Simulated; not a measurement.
## I under changes of volume

One of the cells (40.553 Å³/atom); the others are scaled copies at fixed shape and fractional positions:

```xyz
1
Lattice="0.0000 2.3656 3.9098 2.1922 0.0000 3.9098 2.1922 2.3656 0.0000" Properties=species:S:1:pos:R:3 pbc="T T T"
I     0.0000    0.0000    0.0000
```

- Program: an electronic-structure code
- Functional: r2SCAN
- Potentials or basis: all-electron LAPW, scalar-relativistic
- Cutoff: 161 eV (chosen from the basis error)
- Basis error allowed: 0.001 eV/atom
- k mesh: 9 × 9 × 9
- Occupations: fermi-dirac, width 0.05 eV
- Spin: no spin polarisation

```csv
volume (Å³/atom),energy over the lowest point (meV/atom),pressure (GPa)
38.120,13.57,2.0
38.931,5.65,1.2
39.742,1.26,0.6
40.553,0.00,0.0
41.364,1.47,-0.5
42.175,?,?
42.986,11.38,-1.3
```

Task: What does the run at 42.175 Å³/atom give?

Result: Energy over the lowest point 5.36 meV/atom; pressure -1.0 GPa.

Worked out: A Birch-Murnaghan fit of order 3 (a polynomial in V^(-2/3)) to the other rows has its minimum at 40.51 Å³/atom with B0 = V·E''(V) = 27 GPa and B' = 5.4 at fixed shape and positions, which overstates the stiffness. It gives 5.36 meV/atom at 42.175 Å³/atom, against the run's 5.36, and -dE/dV = -1.0 GPa, against -1.0.

Energies are extrapolated to zero smearing.

Caveats: an odd number of electrons without spin polarisation forces a metal; a magnetic or distorted state may lie lower.

Run times: 7 timed runs behind this (r2SCAN single point) took 11 to 12 s of wall time each (median 11 s), on one thread of Arm Neoverse V1. Launch command: `dft run input.yaml --threads 1 --pin off --max-ram 3072MiB --backend cpu --events-out ev --progress --plain --runs-dir out`. The hosts were shared, so the times are rough. The program was a development build.
